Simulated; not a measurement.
**How the field gradients follow the size of the cell in Mo2N**

Reference cell: an entry of the Crystallography Open Database (COD) whose atoms were relaxed with PBE, the cell held.

Space group I4_1/amd:1 (No. 141); a = 4.2000, c = 8.0000 Å.

| site | Wyckoff | site symmetry | x | y | z |
| --- | --- | --- | --- | --- | --- |
| Mo | 8e | 2mm. | 0.0000 | 0.0000 | 0.2610 |
| N | 4a | -4m2 | 0.0000 | 0.0000 | 0.0000 |

One atom of each set is listed; the run and its k-mesh use a cell of 6 atoms with edges of 4.98, 4.98, 4.98 Å.

All values are calculated (DFT, PBE, plane waves and PAW, scalar-relativistic, 420 eV cutoff, Γ-centred 16×16×16 k-points, Fermi–Dirac smearing 0.05 eV), not measured.

The cell is scaled uniformly, and the ions relax again at each size.

Task: How do the gradients (10²¹ V/m²) respond?

Result: 

| V/V₀ | Mo V_zz (η) | N V_zz (η) |
| --- | --- | --- |
| 0.94 | 4.38 (0.93) | 1.61 (0.00) |
| 0.96 | -4.38 (0.81) | 1.52 (0.00) |
| 0.98 | -4.46 (0.56) | 1.42 (0.00) |
| 1.00 | -4.57 (0.38) | 1.34 (0.00) |
| 1.02 | -4.61 (0.19) | 1.24 (0.00) |
| 1.04 | -4.63 (0.02) | 1.15 (0.00) |
| 1.06 | -4.62 (0.15) | 1.05 (0.00) |

Logarithmic slopes d ln|V_zz|/d ln V over the series, for the sites that change steadily: N -3.5. Point charges on a uniformly scaled lattice would give −1; atoms that shift within the cell as it changes, and charge that moves in the bonds, make the difference.

At this cell the PBE pressure is 9 GPa, so with PBE the cell would grow if it were relaxed. With no gap above 0.1 eV, as in a metal, the gradients can converge slowly in k. Without spin–orbit coupling (the program notes it for Mo) the gradients can shift by some per cent, and by up to a factor of two, as the program warns. On some sites the largest principal value moves to another axis along the series, and the sign of V_zz can flip with it.

Cost: 7 timed runs behind this (inputs of 6 atoms) needed 65 s to 1.9 min of wall time each (median 93 s), on one thread of Intel Xeon 6975P-C (Granite Rapids). Launch command: `dft run input.yaml --threads 1 --pin off --max-ram 3072MiB --backend cpu --events-out ev --progress --plain --runs-dir out`. The hosts were shared, so the times are rough. The program was a development build.
